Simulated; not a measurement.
# Ti2AlRu3: the cost of one run

Computed with an electronic-structure code (DFT PBEsol, scalar-relativistic, plane waves, PAW, unless a step's input says otherwise).

1 further run of the same task is left out (set aside as unsound or not needed).

### 1 The starting structure

The structure is cubic, space group Pm-3m (No. 221). Conventional cell: a = 2.976 Å, b = 2.976 Å, c = 2.976 Å, α = 90.00°, β = 90.00°, γ = 90.00°. Al (site symmetry m-3m) is surrounded by 8 Ru at 2.58 Å. Around Ru (site symmetry m-3m) lie 8 Al at 2.58 Å.

Structure file:

```cif
data_structure
_symmetry_space_group_name_H-M 'P 1'
_symmetry_Int_Tables_number 1
_cell_length_a 2.9764
_cell_length_b 2.9764
_cell_length_c 2.9764
_cell_angle_alpha 90.000
_cell_angle_beta 90.000
_cell_angle_gamma 90.000
_cell_volume 26.37
loop_
_atom_site_label
_atom_site_type_symbol
_atom_site_fract_x
_atom_site_fract_y
_atom_site_fract_z
_atom_site_occupancy
Al1 Al 0.00000 0.00000 0.00000 1
Ru1 Ru 0.50000 0.50000 0.50000 1
```

This cell was relaxed beforehand with the same method: volume 13.18 Å³/atom, gap on the mesh none (metal).

### 2 Next: the 1/2 superlattice along [001]

m/n counts planes of the exchanged element. Cell and atoms relax; the formation energy counts from both relaxed end members (-3171.1503 eV an atom, and -4145.9564 eV an atom for TiRu).

The cell holds 1 Al, 3 Ru, 2 Ti: a = 3.023 Å, b = 3.023 Å, c = 9.068 Å, α = 90.00°, β = 90.00°, γ = 90.00°.

### 3 The relaxation run

Input file input.yaml:

```yaml
crystal:
  lattice:
    - [3.0228240347, 0.0, 0.0]
    - [0.0, 3.0228240347, 0.0]
    - [0.0, 0.0, 9.068472104]
  atoms:
    - { symbol: Al, position: [0.0, 0.0, 0.0] }
    - { symbol: Ru, position: [0.5, 0.5, 0.1666666667] }
    - { symbol: Ti, position: [0.0, 0.0, 0.3333333333] }
    - { symbol: Ru, position: [0.5, 0.5, 0.5] }
    - { symbol: Ti, position: [0.0, 0.0, 0.6666666667] }
    - { symbol: Ru, position: [0.5, 0.5, 0.8333333333] }
basis:
  ecutwfc: 420
kpoints:
  mp_grid: { grid: [12, 12, 4] }
hamiltonian:
  xc: pbesol
scf:
  occupations: { method: gaussian, width: 0.1 }
output:
  forces: true
  stress: true
  eigenvalues: true
  populations: true
relax:
  adjacent_minimum: "off"
  f_tol: 0.01
  max_steps: 45
  cell: { stress_tol: 0.05 }
```

Launch:

```console
dft run input.yaml --threads 2 --pin off --max-ram 5120MiB --backend cpu --events-out ev --progress --plain --runs-dir out
```

Q: Estimate wall time and peak memory on 2 threads of Arm Neoverse V1, shared host.

About 71 s, with a peak of 0.55 GiB.
